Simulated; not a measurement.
Input and command of a calculation (plane waves; scalar-relativistic PAW potentials unless the input names others):

```yaml
crystal:
  lattice:
    - [0.0, 2.1839935596, 2.1839935596]
    - [2.1839935596, 0.0, 2.1839935596]
    - [2.1839935596, 2.1839935596, 0.0]
  atoms:
    - { symbol: Al, position: [-0.0121412923, 0.0, 0.0] }
    - { symbol: "N", position: [0.75, 0.75, 0.75] }
kpoints:
  mp_grid: { grid: [10, 10, 10] }
hamiltonian:
  xc: pbesol
  pseudopotentials: { kind: paw, source: jth }
scf:
  occupations: { method: gaussian, width: 0.05 }
  algorithm: density_mixing
output:
  forces: true
  eigenvalues: true
  stress: true
```

```bash
dft run input.yaml --threads 1 --pin off --max-ram 2560MiB --backend cpu --events-out ev --progress --plain --runs-dir out
```

Abridged log:
```
Error: inconsistent input (hamiltonian.pseudopotentials.source, hamiltonian.xc, hamiltonian.pseudopotentials.xc_functional): this build's library has no table of `source: jth` for `kind: paw` and the PBEsol files: it has one for `kind: paw` and the PBE files, or for `kind: paw` and the LDA files. Leave `source` out
```

Apart from outputs and empty bands, the input differs from a reference run on usual settings in hamiltonian.pseudopotentials: not typed → {"kind": "paw", "source": "jth"}; scf.algorithm: not typed → "density_mixing"; basis.ecutwfc: 420 → not typed. The reference, at the same geometry (not necessarily relaxed), gave pressure 1.52 GPa, largest force 0.548 eV/Å, gap on the mesh 3.10 eV. The program refused this input.